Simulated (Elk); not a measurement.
**LiO: single point with PBE**

Crystal: LiO.

```
O Li
1.0
     2.67161    0.00000    0.00000
     0.00000    2.67161    0.00000
     0.00000    0.00000    2.13188
O Li
1 1
Direct
  0.50258 0.48700 0.49423
  0.01446 0.01639 0.98202
```

The cell comes from a database or a generator and needn't be the stable form of this composition.

The cell isn't the ideal one: atoms moved at random, drawn with an rms of 0.05 Å.

| Item | Value |
| --- | --- |
| Program | Elk 11.2.3 (patched build) |
| Task | single point |
| Functional | PBE |
| Potentials or basis | APW+lo converged |
| rgkmax | 10 |
| k mesh | 10 × 10 × 12 |
| Occupations | fermi-dirac, width 0.05 eV |
| Spin | no spin polarisation |

```
Largest force                        : 0.127 eV/Å
Band gap on the k mesh               : none (metal or under the smearing width)
Density of states at the Fermi level : 1.11 states/eV per cell
```

Forces on the atoms (eV/Å):
```
O    0.049  0.114 -0.026
Li  -0.049 -0.114  0.026
```

Levels at points of the mesh, in eV from the Fermi level:
```tsv
k point	band 2	band 3	band 4	band 5	band 6	band 7
(0.00, 0.00, 0.00)	-18.35	-1.33	-1.31	1.83	8.46	14.70
(0.50, 0.00, 0.00)	-17.82	-4.62	-0.72	2.05	9.45	14.09
(0.00, 0.50, 0.00)	-17.82	-4.62	-0.72	2.05	9.41	14.31
(0.50, 0.50, 0.00)	-17.04	-4.53	-4.52	2.21	11.18	14.32
(0.00, 0.00, 0.50)	-15.97	-5.38	0.24	0.24	8.61	16.46
(0.50, 0.00, 0.50)	-15.27	-5.06	-2.94	0.55	12.31	12.92
(0.00, 0.50, 0.50)	-15.27	-5.05	-2.93	0.55	12.28	12.83
(0.50, 0.50, 0.50)	-14.72	-4.18	-1.80	-1.78	9.03	10.46
```

Wall time 44 min on 2 threads of Arm Neoverse V1 (shared host), peak memory 0.4 GiB.

Caveat: an odd number of electrons without spin polarisation forces a metal; a magnetic or distorted state may lie lower; forces at this basis size can be off by some per cent.
